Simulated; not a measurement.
# SnH8N2Cl6 (Panichiite): checks on the settings of a gradient run, part 2 of 2

More tests of how the quadrupolar parameters of SnH8N2Cl6 (Panichiite) respond to changes of cell, atoms or settings. The cell is an entry of the Crystallography Open Database (COD). Its positions were relaxed in an earlier run. Planned: a check of algorithm with beta with width with method; a check of xc.

DFT, PBE, plane-wave PAW, default files, scalar-relativistic, as far as a step names no other. The steps go on from the part before.

## Step 3: Settings changed: hamiltonian.xc = pbesol

File input.yaml:

```yaml
crystal:
  lattice:
    - [0.0, 5.032, 5.032]
    - [5.032, 0.0, 5.032]
    - [5.032, 5.032, 0.0]
  atoms:
    - { symbol: Sn, position: [0.0, 0.0, 0.0] }
    - { symbol: H, position: [0.3092022319, 0.3092022319, 0.3092022319] }
    - { symbol: H, position: [0.9276066957, 0.6907977681, 0.6907977681] }
    - { symbol: H, position: [0.3092022319, 0.3092022319, 0.0723933043] }
    - { symbol: H, position: [0.6907977681, 0.9276066957, 0.6907977681] }
    - { symbol: H, position: [0.0723933043, 0.3092022319, 0.3092022319] }
    - { symbol: H, position: [0.6907977681, 0.6907977681, 0.6907977681] }
    - { symbol: H, position: [0.3092022319, 0.0723933043, 0.3092022319] }
    - { symbol: H, position: [0.6907977681, 0.6907977681, 0.9276066957] }
    - { symbol: "N", position: [0.25, 0.25, 0.25] }
    - { symbol: "N", position: [0.75, 0.75, 0.75] }
    - { symbol: Cl, position: [0.2448898501, 0.7551101499, 0.2448898501] }
    - { symbol: Cl, position: [0.2448898501, 0.7551101499, 0.7551101499] }
    - { symbol: Cl, position: [0.7551101499, 0.2448898501, 0.7551101499] }
    - { symbol: Cl, position: [0.7551101499, 0.2448898501, 0.2448898501] }
    - { symbol: Cl, position: [0.2448898501, 0.2448898501, 0.7551101499] }
    - { symbol: Cl, position: [0.7551101499, 0.7551101499, 0.2448898501] }
kpoints:
  mp_grid: { grid: [5, 5, 5] }
scf:
  occupations: { method: fermi_dirac, width: 0.02 }
hamiltonian:
  xc: pbesol
  pseudopotentials: { kind: paw }
output:
  forces: true
  stress: true
  populations: true
  efg:
    quadrupole_moments_barn: { Sn: -0.132, H: 0.00285783, "N": 0.02044, Cl: -0.08112 }
    contact_densities: true
```

The run is started by

```
$ dft run input.yaml --threads 1 --pin off --max-ram 3072MiB --backend cpu --events-out ev --progress --plain --runs-dir out
```

Output:

```text
Warning: RAYON_NUM_THREADS=1 ignored (pool sized by the plan → 1); use --threads N
Sn: output.efg is read without spin–orbit coupling, which moves field gradients at and beside such atoms by some per cent and up to a factor of two; PAW files take it under magnetization.noncollinear and magnetization.spin_orbit
Engine: dft, aarch64-unknown-linux-gnu
Pseudopotentials: kind: paw
Pseudopotential: Sn, paw, valence charge 14, recommended cutoff 420 eV (normal), Sn.paw
Pseudopotential: H, paw, valence charge 1, recommended cutoff 420 eV (normal), H.paw
Pseudopotential: N, paw, valence charge 5, recommended cutoff 420 eV (normal), N.paw
Pseudopotential: Cl, paw, valence charge 7, recommended cutoff 420 eV (normal), Cl.paw
Functional definition: PBEsol
  exchange = pbesol_x
  correlation = pbesol_c
Crystal: 17 atoms, lattice volume = 254.831 Å³
Basis set: ecut = 420 eV, 4957 PW (Γ), exchange–correlation on 96×96×96 points (8 copies of the dense FFT grid, shifted against one another)
Bands: 54, of which v1, the nominal top of the filled ones, is band 37 counted from 1 (36 counted from 0)
Symmetry: 48 space group operations
Space group: Fm-3m (ITA 225), of the structure as read, at distance tolerance 6.3e-5 Å
k-points: 10 of 125
Non-local potential: Sn, projectors of the file, l = 0: 2, l = 1: 2, l = 2: 2, l = 3: 2
Non-local potential: H, projectors of the file, l = 0: 2, l = 1: 1
Non-local potential: N, projectors of the file, l = 0: 2, l = 1: 2, l = 2: 1
Non-local potential: Cl, projectors of the file, l = 0: 2, l = 1: 2, l = 2: 2
PAW form: soft (Blöchl's): semilocal exchange-correlation on the pseudo side does not see the compensation charge
PAW frozen core: Sn, regenerated for the run's functional, and the local potential with it (the file was generated under x = pbe(κ = 0.804, μ = 0.2195149727645171), c = pbe(β = 0.06672455060314922))
PAW frozen core: N, regenerated for the run's functional, and the local potential with it (the file was generated under x = pbe(κ = 0.804, μ = 0.2195149727645171), c = pbe(β = 0.06672455060314922))
PAW frozen core: Cl, regenerated for the run's functional, and the local potential with it (the file was generated under x = pbe(κ = 0.804, μ = 0.2195149727645171), c = pbe(β = 0.06672455060314922))
PAW one-centre angular grid: Sn, 590 points (default); XC on 64 Gauss nodes
PAW one-centre angular grid: H, 110 points (default); XC on 64 Gauss nodes
PAW one-centre angular grid: N, 110 points (default); XC on 64 Gauss nodes
PAW one-centre angular grid: Cl, 110 points (default); XC on 64 Gauss nodes
Initial density: superposition of atomic densities (neutral atoms: chi_scale 0, normalization atom), corrected by the library's trained network
Initial wavefunctions: pseudopotential atomic-orbital guess
Functional: x = pbesol(κ = 0.804, μ = 0.12345679012345678), c = pbesol(β = 0.046)
SCF iter   1: F=—  HF=-13209.758831 eV  |F-HF|=—  |Δ(HF+E_count)|=         —  Δρ=5.03e-3  dr2=9.35e-2  ethr=1.77e-3  ⟨swp⟩=8.0  Hψ=2850  notcnv=0  defer=25
preconditioner: auto → Resta (q_TF=auto, 2.220 Å⁻¹)  ε∞=2.8  [insulator: Δε(μ)=2.086 eV  Ē_g=13.754 eV  σ=0.020 eV  W_gap=1.00  n_scr=58 (ndim 8)  ℏωp=18.6 eV  f_vac=0.036  D(μ)=0.00/eV (n_scr^D=0)  ε∞_Penn≈2.8]
SCF iter   2: F=—  HF=-13209.734414 eV  |F-HF|=—  |Δ(HF+E_count)|=   2.44e-2  Δρ=2.11e-3  dr2=8.88e-3  ethr=1.26e-4  ⟨swp⟩=3.7  Hψ=917  notcnv=0  defer=109
SCF iter   3: F=—  HF=-13209.733094 eV  |F-HF|=—  |Δ(HF+E_count)|=   1.32e-3  Δρ=6.98e-4  dr2=1.08e-3  ethr=1.20e-5  ⟨swp⟩=2.0  Hψ=862  notcnv=0  defer=109
SCF iter   4: F=—  HF=-13209.733494 eV  |F-HF|=—  |Δ(HF+E_count)|=   4.00e-4  Δρ=1.51e-4  dr2=6.85e-5  ethr=1.47e-6  ⟨swp⟩=2.7  Hψ=769  notcnv=0  defer=109
SCF iter   5: F=—  HF=-13209.733432 eV  |F-HF|=—  |Δ(HF+E_count)|=   6.21e-5  Δρ=4.29e-5  dr2=5.06e-6  ethr=9.26e-8  ⟨swp⟩=2.1  Hψ=662  notcnv=0  defer=109
SCF iter   6: F=—  HF=-13209.733440 eV  |F-HF|=—  |Δ(HF+E_count)|=   7.49e-6  Δρ=2.14e-5  dr2=1.28e-6  ethr=6.83e-9  ⟨swp⟩=2.0  Hψ=747  notcnv=0  defer=109
SCF iter   7: F=-13209.733440 eV  HF=-13209.733440 eV  |F-HF|=4.75e-8  |Δ(HF+E_count)|=   7.55e-8  Δρ=5.10e-6  dr2=7.72e-8  ethr=1.35e-10  ⟨swp⟩=14.2  Hψ=3393  notcnv=0
SCF 1 converged in 7 iterations: F = -13209.733440 eV  dr2 = 7.72e-8
SCF converged after 7 iterations
Free energy (F): -13209.733440 eV
Harris-Foulkes:  -13209.733440 eV  (|F-HF|=4.75e-8)
Internal energy: -13209.733440 eV  (E = F + TS)
E sigma→0 (E₀):  -13209.733440 eV
Fermi energy:    2.417617 eV
--- Per-component energies (eV) ---
  E_band       = -479.583713
  E_kinetic    = 1519.975189
  E_local      = -4021.731682  (includes V_loc(G=0)·N_el)
  E_nonlocal   = 251.024452
  E_hartree    = 1612.880311
  E_xc         = -1196.392504
  E_vxc        = -1058.489481  (∫ρ·V_xc dr)
  E_paw        = -8174.541678  (= ΣΔE_a)
  E_vpaw       = -396.111906  (= ΣTr[D̂ρ^β])
  E_aug_tail   = -0.008736  (compensation charges beyond the density's cutoff)
  E_ewald      = -3201.750421
  E_core_change = 0.811630  (= ΣΔE_core)
  E_smearing   = -0.000000  (= −TS)
  E_closure    = -0.000000  (closes the sum)
  Σ components = -13209.733440   (vs F -13209.733440, Δ=0.00e0)
--- Forces (eV/Å), atoms counted from 1 ---
  atom   1  Sn     0.00000000     0.00000000     0.00000000
  atom   2  H      0.11943238     0.11943238     0.11943238
  atom   3  H     -0.11943238     0.11943238     0.11943238
  atom   4  H     -0.11943238    -0.11943238     0.11943238
  atom   5  H      0.11943238    -0.11943238     0.11943238
  atom   6  H      0.11943238    -0.11943238    -0.11943238
  atom   7  H     -0.11943238    -0.11943238    -0.11943238
  atom   8  H     -0.11943238     0.11943238    -0.11943238
  atom   9  H      0.11943238     0.11943238    -0.11943238
  atom  10  N     -0.00000000     0.00000000    -0.00000000
  atom  11  N     -0.00000000    -0.00000000     0.00000000
  atom  12  Cl     0.00000000    -0.14267294     0.00000000
  atom  13  Cl     0.14267294     0.00000000     0.00000000
  atom  14  Cl    -0.00000000     0.14267294    -0.00000000
  atom  15  Cl    -0.14267294    -0.00000000     0.00000000
  atom  16  Cl     0.00000000     0.00000000    -0.14267294
  atom  17  Cl     0.00000000     0.00000000     0.14267294
  max |Σ_I F_I| component: 1.39e-16 eV/Å
--- Stress (GPa, compression-positive) ---
       -0.536754       0.000000      -0.000000
        0.000000      -0.536754      -0.000000
        0.000000      -0.000000      -0.536754
  P = ⅓ Tr σ = -0.5368 GPa (-5.368 kbar)
--- PAW observables at the nuclei: V_zz in 10²¹ V/m², potentials from the cell's mean, atoms counted from 1 ---
  atom   1  Sn V_zz =    -0.000000   η = 0.0000   by run symmetry: forbidden   C_q = +0.0000 MHz
            electrostatic potential = -8163.820899 V   contact ρ = 1234498.925375 e/Å³
  atom   2  H  V_zz =    +3.086748   η = 0.0000   by run symmetry: allowed   C_q = +0.2133 MHz
            electrostatic potential = -34.503703 V   contact ρ = 2.906537 e/Å³
  atom   3  H  V_zz =    +3.086748   η = 0.0000   by run symmetry: allowed   C_q = +0.2133 MHz
            electrostatic potential = -34.503703 V   contact ρ = 2.906537 e/Å³
  atom   4  H  V_zz =    +3.086748   η = 0.0000   by run symmetry: allowed   C_q = +0.2133 MHz
            electrostatic potential = -34.503703 V   contact ρ = 2.906537 e/Å³
  atom   5  H  V_zz =    +3.086748   η = 0.0000   by run symmetry: allowed   C_q = +0.2133 MHz
            electrostatic potential = -34.503703 V   contact ρ = 2.906537 e/Å³
  atom   6  H  V_zz =    +3.086748   η = 0.0000   by run symmetry: allowed   C_q = +0.2133 MHz
            electrostatic potential = -34.503703 V   contact ρ = 2.906537 e/Å³
  atom   7  H  V_zz =    +3.086748   η = 0.0000   by run symmetry: allowed   C_q = +0.2133 MHz
            electrostatic potential = -34.503703 V   contact ρ = 2.906537 e/Å³
  atom   8  H  V_zz =    +3.086748   η = 0.0000   by run symmetry: allowed   C_q = +0.2133 MHz
            electrostatic potential = -34.503703 V   contact ρ = 2.906537 e/Å³
  atom   9  H  V_zz =    +3.086748   η = 0.0000   by run symmetry: allowed   C_q = +0.2133 MHz
            electrostatic potential = -34.503703 V   contact ρ = 2.906537 e/Å³
  atom  10  N  V_zz =    +0.000000   η = 0.0000   by run symmetry: forbidden   C_q = +0.0000 MHz
            electrostatic potential = -506.447655 V   contact ρ = 1400.755430 e/Å³
  atom  11  N  V_zz =    +0.000000   η = 0.0000   by run symmetry: forbidden   C_q = +0.0000 MHz
            electrostatic potential = -506.447655 V   contact ρ = 1400.755430 e/Å³
  atom  12  Cl V_zz =   +16.953656   η = 0.0000   by run symmetry: allowed   C_q = -33.2541 MHz
            electrostatic potential = -1772.401019 V   contact ρ = 24019.120665 e/Å³
  atom  13  Cl V_zz =   +16.953656   η = 0.0000   by run symmetry: allowed   C_q = -33.2541 MHz
            electrostatic potential = -1772.401019 V   contact ρ = 24019.120665 e/Å³
  atom  14  Cl V_zz =   +16.953656   η = 0.0000   by run symmetry: allowed   C_q = -33.2541 MHz
            electrostatic potential = -1772.401019 V   contact ρ = 24019.120665 e/Å³
  atom  15  Cl V_zz =   +16.953656   η = 0.0000   by run symmetry: allowed   C_q = -33.2541 MHz
            electrostatic potential = -1772.401019 V   contact ρ = 24019.120665 e/Å³
  atom  16  Cl V_zz =   +16.953656   η = 0.0000   by run symmetry: allowed   C_q = -33.2541 MHz
            electrostatic potential = -1772.401019 V   contact ρ = 24019.120665 e/Å³
  atom  17  Cl V_zz =   +16.953656   η = 0.0000   by run symmetry: allowed   C_q = -33.2541 MHz
            electrostatic potential = -1772.401019 V   contact ρ = 24019.120665 e/Å³
--- Band table (eV; the first three rows and the last of 10) ---
  k-point 0: bands = ["-19.1024", "-19.1024", "-18.9515", "-18.9515", "-18.9515", "-16.5574", "-16.5319", "-12.6243", "-11.8100", "-11.8100", "-11.8100", "-11.3268", "-11.3268", "-6.0234", "-6.0234", "-6.0234", "-5.9690", "-5.9690", "-5.9690", "-5.0561", "-1.8586", "-1.8586", "-1.8586", "-0.5684", "-0.5684", "-0.5684", "0.5764", "0.5764", "0.5764", "0.6542", "0.6542", "0.8446", "0.8446", "0.8446", "1.3137", "1.3137", "1.3137", "3.4730", "6.4909", "7.4246", "7.4246", "7.4246", "7.5089", "8.8582", "8.8582", "8.8582", "9.0206", "9.0206", "10.1253", "10.1253", "10.1253", "12.3040", "12.3040", "12.3040"]
  k-point 1: bands = ["-19.1024", "-19.1024", "-18.9515", "-18.9515", "-18.9515", "-16.5540", "-16.5336", "-12.5951", "-11.8664", "-11.7890", "-11.7890", "-11.3549", "-11.3549", "-6.0096", "-6.0096", "-5.9879", "-5.9633", "-5.9633", "-5.9478", "-4.9535", "-1.9769", "-1.7416", "-1.7416", "-0.5887", "-0.5048", "-0.5048", "0.4457", "0.4457", "0.4895", "0.4895", "0.4975", "0.6350", "0.8530", "0.8530", "1.1970", "1.1970", "1.2393", "3.8180", "6.8306", "7.3853", "7.7560", "7.8020", "7.8020", "9.0438", "9.0438", "9.0601", "9.3363", "9.3363", "9.9012", "10.1534", "10.1534", "11.9279", "12.0490", "12.0490"]
  k-point 2: bands = ["-19.1025", "-19.1025", "-18.9515", "-18.9515", "-18.9515", "-16.5461", "-16.5384", "-12.5363", "-11.9681", "-11.7479", "-11.7479", "-11.4073", "-11.4073", "-5.9811", "-5.9811", "-5.9606", "-5.9606", "-5.9332", "-5.9115", "-4.7704", "-2.1754", "-1.4960", "-1.4960", "-0.5538", "-0.3597", "-0.3597", "-0.0482", "0.1293", "0.1293", "0.2063", "0.2063", "0.7832", "0.8548", "0.8548", "1.0658", "1.0682", "1.0682", "4.3323", "7.2498", "7.5742", "8.0651", "8.5194", "8.5194", "9.3584", "9.3584", "9.4266", "9.8922", "10.0410", "10.0410", "10.2193", "10.2193", "11.2152", "11.2843", "11.2843"]
  k-point 9: bands = ["-19.1026", "-19.1024", "-18.9515", "-18.9515", "-18.9515", "-16.5434", "-16.5393", "-12.5029", "-11.8999", "-11.8247", "-11.7850", "-11.4696", "-11.3733", "-5.9609", "-5.9595", "-5.9477", "-5.9354", "-5.9181", "-5.9126", "-4.6533", "-1.8945", "-1.6906", "-1.5173", "-0.6739", "-0.4623", "-0.1564", "-0.1149", "0.0184", "0.2325", "0.3099", "0.3841", "0.5388", "0.6114", "0.6458", "0.7202", "0.9284", "1.1054", "4.6335", "7.9991", "8.2038", "8.4335", "8.5776", "8.7975", "9.3647", "9.5831", "9.6927", "10.0787", "10.1049", "10.2662", "10.3121", "10.6673", "10.7444", "10.9635", "11.1649"]
--- Löwdin populations: 17 sites ---
  site symbol       q [e]
     0     Sn     12.8936
     1      H      0.6386
     2      H      0.6386
     3      H      0.6386
     4      H      0.6386
     5      H      0.6386
     6      H      0.6386
     7      H      0.6386
     8      H      0.6386
     9      N      5.4892
    10      N      5.4892
    11     Cl      7.4076
    12     Cl      7.4076
    13     Cl      7.4076
    14     Cl      7.4076
    15     Cl      7.4076
    16     Cl      7.4076
  spilling = 0.007753 (of n_electrons = 74.000000)
```

It took 13 s on 1 thread of Arm Neoverse V1, shared host; peak memory 0.57 GiB.

State: gap on the mesh 2.16 eV, largest force 0.207 eV/Å, pressure -0.5 GPa.

Beside the values of step 1 (V_zz in 10²¹ V/m²):

```tsv
site	atoms	V_zz, PBE relaxed	V_zz, xc pbesol	η, PBE relaxed	η, xc pbesol
Sn	1	0.00	0.00	–	–
H	2, 3, 4, …	3.04	3.09	0.00	0.00
N	10, 11	0.00	0.00	–	–
Cl	12, 13, 14, …	17.01	16.95	0.00	0.00
```

The sizes of the gradients above 0.15 moved by 1.6 % at H (3.038 to 3.087).

## Step 4: Outcome

This closing draws on all 2 parts.

```
                                                                                                                                           quantity                                                                value
                                                                                                                                     state (step 1)  gap on the mesh 2.26 eV, largest force 0.024 eV/Å, pressure 1.0 GPa
                                                                                                                   V_zz by site, step 1 (10²¹ V/m²)                                    Sn 0.00, H 3.04, N 0.00, Cl 17.01
                                                                                                                        largest C_Q in size, step 1                                                 33.4 MHz, ³⁵Cl at Cl
step 2 (scf.mixing.algorithm = anderson, scf.mixing.beta = 0.2, scf.occupations.width removed, scf.occupations.method = tetrahedron) against step 1                                          less than 0.1 % at any site
                                                                                                    step 3 (hamiltonian.xc = pbesol) against step 1                                          1.6 % at H (3.038 to 3.087)
```

In words: Site Cl (1 Sn at 2.46 Å) carries the largest gradient. At Sn, N the site symmetry forces it to zero. The lattice is static: at room temperature ammonium may turn and average the couplings of its hydrogen. The program warns that gradients near heavy atoms lack spin–orbit coupling.

These are semilocal Kohn-Sham gaps, which aren't the measured quantity. Such gaps usually fall short of the measured ones.
